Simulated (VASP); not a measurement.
# BeH2O2 (Behoite (deuterated)): electric field gradients with PBE

Crystal: BeH2O2 (Behoite (deuterated)).

```
Be H O
1.0
     4.52600    0.00000    0.00000
     0.00000    4.63180    0.00000
     0.00000    0.00000    7.01920
Be H O
4 8 8
Direct
  0.03270 0.70560 0.62700
  0.46730 0.29440 0.12700
  0.53270 0.79440 0.37300
  0.96730 0.20560 0.87300
  0.27340 0.09490 0.56430
  0.22660 0.90510 0.06430
  0.77340 0.40510 0.43570
  0.72660 0.59490 0.93570
  0.35280 0.43030 0.78050
  0.14720 0.56970 0.28050
  0.85280 0.06970 0.21950
  0.64720 0.93030 0.71950
  0.18940 0.10630 0.04540
  0.31060 0.89370 0.54540
  0.68940 0.39370 0.95460
  0.81060 0.60630 0.45460
  0.15220 0.41450 0.72860
  0.34780 0.58550 0.22860
  0.65220 0.08550 0.27140
  0.84780 0.91450 0.77140
```

```json
{
  "Program": "VASP 6.6.1",
  "Task": "electric field gradients",
  "Functional": "PBE",
  "Potentials or basis": "VASP PAW PBE potentials, release 64 (Be, H, O)",
  "Cutoff": "520 eV",
  "k mesh": "5 × 5 × 3",
  "Occupations": "fermi-dirac, width 0.02 eV",
  "Spin": "no spin polarisation",
  "Dipole correction": "no",
  "Further INCAR settings": "LREAL = Auto; ALGO = Fast; EDIFF = 1e-08; NBANDS = 48"
}
```

```yaml
Pressure: 4.6 GPa
Largest_force: 1.237 eV/Å
Band_gap_on_the_k_mesh: 5.51 eV, direct
```

Forces in eV/Å, atoms in the order of the input:
```
Be   0.046 -0.071 -0.130
Be  -0.046  0.071 -0.130
Be   0.046  0.071  0.130
Be  -0.046 -0.071  0.130
H   -0.263  1.196  0.173
H    0.263 -1.196  0.173
H   -0.263 -1.196 -0.173
H    0.263  1.196 -0.173
H    0.133  0.014  0.064
H   -0.133 -0.014  0.064
H    0.133 -0.014 -0.064
H   -0.133  0.014 -0.064
O   -0.350  1.157 -0.063
O    0.350 -1.157 -0.063
O   -0.350 -1.157  0.063
O    0.350  1.157  0.063
O    0.315 -0.063 -0.068
O   -0.315  0.063 -0.068
O    0.315  0.063  0.068
O   -0.315 -0.063  0.068
```

Stress tensor (GPa, compression positive):
```
3.46 0.00 0.00
0.00 7.80 0.00
0.00 0.00 2.48
```

Levels at points of the mesh, in eV from the valence-band top:
```
           k point  band 28  band 29  band 30  band 31  band 32  band 33  band 34  band 35  band 36  band 37
(0.00, 0.00, 0.00)    -0.40    -0.31    -0.14    -0.05     0.00     5.51     8.62     8.65     9.11     9.15
```

Electric field gradients, principal values (V/Å²):
| atom | Vxx | Vyy | Vzz |
| --- | --- | --- | --- |
| 1 Be | 0.156 | 0.893 | -1.049 |
| 2 Be | 0.156 | 0.893 | -1.049 |
| 3 Be | 0.156 | 0.893 | -1.049 |
| 4 Be | 0.156 | 0.893 | -1.049 |
| 5 H | -21.003 | -23.007 | 44.009 |
| 6 H | -21.003 | -23.007 | 44.009 |
| 7 H | -21.003 | -23.007 | 44.009 |
| 8 H | -21.003 | -23.007 | 44.009 |
| 9 H | -17.412 | -19.198 | 36.610 |
| 10 H | -17.412 | -19.198 | 36.610 |
| 11 H | -17.412 | -19.198 | 36.610 |
| 12 H | -17.412 | -19.198 | 36.610 |
| 13 O | -27.588 | -76.513 | 104.101 |
| 14 O | -27.588 | -76.513 | 104.101 |
| 15 O | -27.588 | -76.513 | 104.101 |
| 16 O | -27.588 | -76.513 | 104.101 |
| 17 O | -28.114 | -78.944 | 107.057 |
| 18 O | -28.114 | -78.944 | 107.057 |
| 19 O | -28.114 | -78.944 | 107.057 |
| 20 O | -28.114 | -78.944 | 107.057 |

It took 3.4 min on 1 thread of Intel(R) Xeon(R) Platinum 8259CL CPU @ 2.50GHz (Skylake/Cascade Lake), with other jobs on the host, peak memory 0.29 GiB.

Caveat: an odd mesh through Γ misses points on the zone boundary, where band edges often lie; forces of over 1 eV/Å show positions far from the minimum, so gaps and moduli don't describe the material at rest.
